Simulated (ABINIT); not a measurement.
Crystal: HfPbO3.

```
CELL_PARAMETERS angstrom
4.15548 0.00000 0.00000
0.00000 4.15548 0.00000
0.00000 0.00000 4.15548
ATOMIC_POSITIONS crystal
Pb 0.00000 0.00000 0.00000
Hf 0.50000 0.50000 0.50000
O 0.50000 0.50000 0.00000
O 0.50000 0.00000 0.50000
O 0.00000 0.50000 0.50000
```

The cell comes from a database or a generator and needn't be the stable form of this composition.

| Property | Result |
| --- | --- |
| Program | ABINIT 10.8.3 (patched build) |
| Task | relaxation of cell and atoms |
| Functional | PBEsol |
| Potentials or basis | JTH PAW PBE v2.0 sp |
| Cutoff | 626 eV |
| k mesh | 5 × 5 × 5 |
| Occupations | fermi-dirac, width 0.05 eV |
| Spin | no spin polarisation |

At the start: pressure -5.7 GPa; volume 14.35 Å³/atom.

Problem. How do energy, volume and symmetry change on relaxing?

Solution. Over 4 steps the energy falls by 9.0 meV/atom and the volume is 13.87 Å³/atom (-3.4 %); space group Pm-3m (No. 221, to 0.05 Å).

The path:
```csv
step,energy change (eV),largest force (eV/Å),pressure (GPa),volume (Å³)
1,0.0000,0.0000,-5.74,71.76
2,-0.0340,0.0000,-2.92,70.50
3,-0.0448,0.0000,0.15,69.27
4,-0.0448,0.0000,0.00,69.33
```

Final structure:
```cif
data_structure
_symmetry_space_group_name_H-M 'P 1'
_symmetry_Int_Tables_number 1
_cell_length_a 4.1081
_cell_length_b 4.1081
_cell_length_c 4.1081
_cell_angle_alpha 90.000
_cell_angle_beta 90.000
_cell_angle_gamma 90.000
_cell_volume 69.33
loop_
_atom_site_label
_atom_site_type_symbol
_atom_site_fract_x
_atom_site_fract_y
_atom_site_fract_z
_atom_site_occupancy
Pb1 Pb 0.00000 0.00000 0.00000 1
Hf1 Hf 0.50000 0.50000 0.50000 1
O1 O 0.50000 0.50000 0.00000 1
O2 O 0.50000 0.00000 0.50000 1
O3 O 0.00000 0.50000 0.50000 1
```

Caveat: the PAW data sets were made with another functional, which shifts forces and pressure a little; this set keeps more shells in the core, which shifts pressures and gaps.

Cost: the PBEsol cell relaxation behind this (5 atoms in its input) took 51 s of wall time on 4 MPI ranks of Intel Xeon 6975P-C (Granite Rapids). Command: `mpirun --bind-to none -np 4 abinit run.abi > log 2>&1`. The host was shared with other jobs, which can slow a run.
